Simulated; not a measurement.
# CsCuO2: input and output

The input, for the program (plane waves, PAW):

```yaml
crystal:
  lattice:
    - [2.59920238, 6.06978487, 0.0]
    - [2.59920238, -6.06978487, 0.0]
    - [0.0, 0.0, -5.40753599]
  atoms:
    - { symbol: Cu, position: [0.0, 0.0, 0.75] }
    - { symbol: Cu, position: [0.0, 0.0, 0.25] }
    - { symbol: O, position: [0.103, 0.897, 0.0] }
    - { symbol: O, position: [0.897, 0.103, 0.5] }
    - { symbol: O, position: [0.897, 0.103, 0.0] }
    - { symbol: O, position: [0.103, 0.897, 0.5] }
    - { symbol: Cs, position: [0.319, 0.681, 0.75] }
    - { symbol: Cs, position: [0.681, 0.319, 0.25] }
kpoints:
  mp_grid: { grid: [4, 4, 4], shift: [0, 0, 0] }
  band_path:
    path:
      - [0.0, 0.0, 0.0]
      - [0.5, -0.5, 0.0]
      - [0.70415694, -0.29584306, 0.0]
      - [0.29584306, 0.29584306, 0.0]
      - [0.0, 0.0, 0.0]
      - [0.0, 0.0, -0.5]
      - [0.29584306, 0.29584306, -0.5]
      - [0.70415694, -0.29584306, -0.5]
      - [0.5, -0.5, -0.5]
      - [0.5, -0.5, 0.0]
      - [0.0, 0.0, 0.0]
    npoints: 6
magnetization:
  spin_polarized: true
scf:
  occupations: { method: gaussian, width: 0.0129 }
  lower_state_search: "off"
  max_iter: 200
hamiltonian:
  pseudopotentials: { kind: paw }
  xc: r2scan
  hubbard:
    projectors: all-electron-ortho-atomic
    sites: [{ species: Cu, l: d, u_eff: 3.48 }]
basis:
  ecutwfc: 500
  fft_grid_basis: typed
output:
  forces: true
  stress: true
  eigenvalues: true
  bader: true
  populations: true
  elf: true
  write_potential: true
  volumetric_format: npy
  dos:
    e_range: [-12, 8]
    de: 0.05
    projected: { site_lists: { Cs: [Cs], Cu: [Cu], O: [O] } }
checkpoint:
  read: saved_state
```

The saved state is an earlier solution for the same cell, perhaps on another mesh. The state carries no moments; the state need not be the lowest.

Output (shortened):

```
Cu: projections on atomic orbitals take those of the free atom [Ne] 3s2 3p6 3d10 4s1, of charge +0.00 (hamiltonian.pseudopotentials.projection_atoms); the dataset's partial waves leave at most 2.0e-6 of an orbital's norm unspanned inside its sphere
O: projections on atomic orbitals take those of the free atom [He] 2s2 2p4, of charge +0.00 (hamiltonian.pseudopotentials.projection_atoms); the dataset's partial waves leave at most 1.9e-8 of an orbital's norm unspanned inside its sphere
Cs: projections on atomic orbitals take those of the free atom [Kr 4d10] 5s2 5p6 6s1, of charge +0.00 (hamiltonian.pseudopotentials.projection_atoms); the dataset's partial waves leave at most 8.5e-6 of an orbital's norm unspanned inside its sphere
band count auto-derived: 49 (N_el = 80.0; filled up to band 40; 48 by the electrons, moments and atoms)
Pseudopotentials: kind: paw
Pseudopotential: Cu, paw, valence charge 19, recommended cutoff 500 eV (meta_gga), Cu.paw
Pseudopotential: O, paw, valence charge 6, recommended cutoff 500 eV (meta_gga), O.paw
Pseudopotential: Cs, paw, valence charge 9, recommended cutoff 500 eV (meta_gga), Cs.paw
Functional definition: r2SCAN
  exchange = r2scan_x(k0 = k0, k1 = k1, a1 = a1)
  correlation = r2scan_c
Crystal: 8 atoms, lattice volume = 170.625 Å³
Basis set: ecut = 500 eV, 4301 PW (Γ), exchange–correlation on 200×200×160 points (64 copies of the dense FFT grid, shifted against one another)
Bands: 49, of which v1, the nominal top of the filled ones, is band 40 counted from 1 (39 counted from 0)
Symmetry: 8 space group operations
Space group: Cmcm (ITA 63), of the structure as read, at distance tolerance 5.5e-5 Å
k-points: 21 of 64
Initial density: read from a saved state, or passed on in memory by an earlier SCF of this step, an earlier step, the calling program or the single point that the run made first
Functional: x = r2scan, c = r2scan; τ floored in thin density (d = 2e-4 eV/Å³)
Magnetization: 0.0000 μB (40.0000 up, 40.0000 down)
Absolute magnetization: 0.0000 μB (∫|ρ↑−ρ↓|)
Spin contamination: 0.0000 ħ² per cell (⟨S²⟩ above its minimum at these occupations)
Per-site moments (μB) at R_I (Å): [(0.0, 0.7596), (0.0, 0.7596), (0.0, 0.7596), (0.0, 0.7596), (0.0, 0.7596), (0.0, 0.7596), (0.0, 1.2169), (0.0, 1.2169)]
Free energy (F): -26905.3876 eV
Harris-Foulkes:  -26905.3876 eV  (|F-HF|=4.90e-9)
Internal energy: -26905.3876 eV  (E = F + TS)
E sigma→0 (E₀):  -26905.3876 eV
Fermi energy:    5.3046 eV
--- Per-component energies (eV) ---
  E_band       = -1392.9806
  E_kinetic    = 1578.8522
  E_local      = -17667.0119  (includes V_loc(G=0)·N_el)
  E_nonlocal   = 1017.3765
  E_hartree    = 7859.0411
  E_xc         = -787.1427
  E_vxc        = -949.4033  (∫ρ·V_xc dr)
  E_hubbard    = 1.8697  (on-site DFT+U / exact-exchange correction)
  E_vhub       = -28.2921  (the Hubbard potential's part of the band-sum identity)
  E_paw        = -14156.9956  (= ΣΔE_a)
  E_vpaw       = -1121.6505  (= ΣTr[D̂ρ^β])
  E_aug_tail   = 0.0042  (compensation charges beyond the density's cutoff)
  E_vtau       = 59.0717  (kinetic-family band-sum trace: ∫τ·v_τ [+ j·A + Jᵃ·Aᵃ] dr)
  E_ewald      = -4750.7509
  E_core_change = -0.6302  (= ΣΔE_core)
  E_smearing   =  0.0000  (= −TS)
--- Forces (eV/Å), atoms counted from 1 ---
  atom   1  Cu     0.0000     0.3619     0.0000
  atom   2  Cu     0.0000    -0.3619     0.0000
  atom   3  O      0.0000    -0.6025    -0.0641
  atom   4  O      0.0000     0.6025    -0.0641
  atom   5  O      0.0000     0.6025     0.0641
  atom   6  O      0.0000    -0.6025     0.0641
  atom   7  Cs     0.0000    -0.1254     0.0000
  atom   8  Cs     0.0000     0.1254     0.0000
--- Stress (GPa, compression-positive) ---
        1.3160       0.0000       0.0000
        0.0000      -1.7945       0.0000
        0.0000       0.0000      -0.6085
  P = ⅓ Tr σ = -0.3623 GPa (-3.623 kbar)
--- Löwdin populations: 8 sites ---
  site symbol       q [e]    m [muB]
     0     Cu     17.7717     0.0000
     1     Cu     17.7717     0.0000
     2      O      6.9300     0.0000
     3      O      6.9300     0.0000
     4      O      6.9300     0.0000
     5      O      6.9300     0.0000
     6     Cs      8.1141     0.0000
     7     Cs      8.1141     0.0000
  spilling = 0.0064 (of n_electrons = 80.0000)
--- Bader charges: 8 sites ---
  site symbol  charge [e]  shift [e]    m [muB]
     0     Cu      1.1684     0.0103     0.0000
     1     Cu      1.1684     0.0103     0.0000
     2      O     -1.0181     0.0052     0.0000
     3      O     -1.0181     0.0052     0.0000
     4      O     -1.0181     0.0052     0.0000
     5      O     -1.0181     0.0052     0.0000
     6     Cs      0.8677     0.0000     0.0000
     7     Cs      0.8677     0.0000     0.0000
```

Origin: a database entry at a rescaled volume. Caveats: the input typed no starting moments.

Time and hardware: the run behind this (8 atoms in its input) took 1.8 min of wall time on one thread (processor not recorded). The program was a development build.
